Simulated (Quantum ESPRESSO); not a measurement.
SnAu (Yuanjiangite): equation of state with r2SCAN

The system is SnAu (Yuanjiangite).

```xyz
4
Lattice="4.3140 0.0000 0.0000 -2.1570 3.7360 0.0000 0.0000 0.0000 5.5120" Properties=species:S:1:pos:R:3 pbc="T T T"
Au    0.0000    0.0000    2.7560
Au    0.0000    0.0000    0.0000
Sn    2.1570    1.2453    4.1340
Sn    0.0000    2.4907    1.3780
```

```yaml
Program: Quantum ESPRESSO 7.5
Task: equation of state
Functional: r2SCAN
Potentials_or_basis: SG15 PBE 1.2
Cutoff: 952 eV
Density_cutoff: 3810 eV
k_mesh: 3 × 3 × 2
Occupations: fermi-dirac, width 0.05 eV
Spin: no spin polarisation
```

| Quantity | Value |
| --- | --- |
| Equilibrium volume | 22.91 Å³/atom |
| Bulk modulus at fixed shape and positions | 92 GPa |
| Pressure derivative of the bulk modulus | 5.8 (rough: it moves with the points fitted) |

Energy against volume, from the lowest point:
```
volume (Å³/atom)  energy (meV/atom)
          20.877              63.12
          21.321              36.60
          21.765              17.89
          22.210               6.07
          22.654               0.38
          23.098               0.00
          23.542               4.21
```

All runs of the series together: 4.9 min on 2 threads of Intel(R) Xeon(R) 6975P-C (Granite Rapids) (shared host).

Caveat: the k mesh is coarse (spacing up to 0.57 Å⁻¹), so the values aren't converged; the potentials were made for another functional, which shifts forces and pressure; the cell was scaled at fixed shape and fractional positions, which overstates the stiffness of a crystal with free parameters, most of all of layers and chains. Spin-orbit coupling is left out, which matters for the levels of Au.
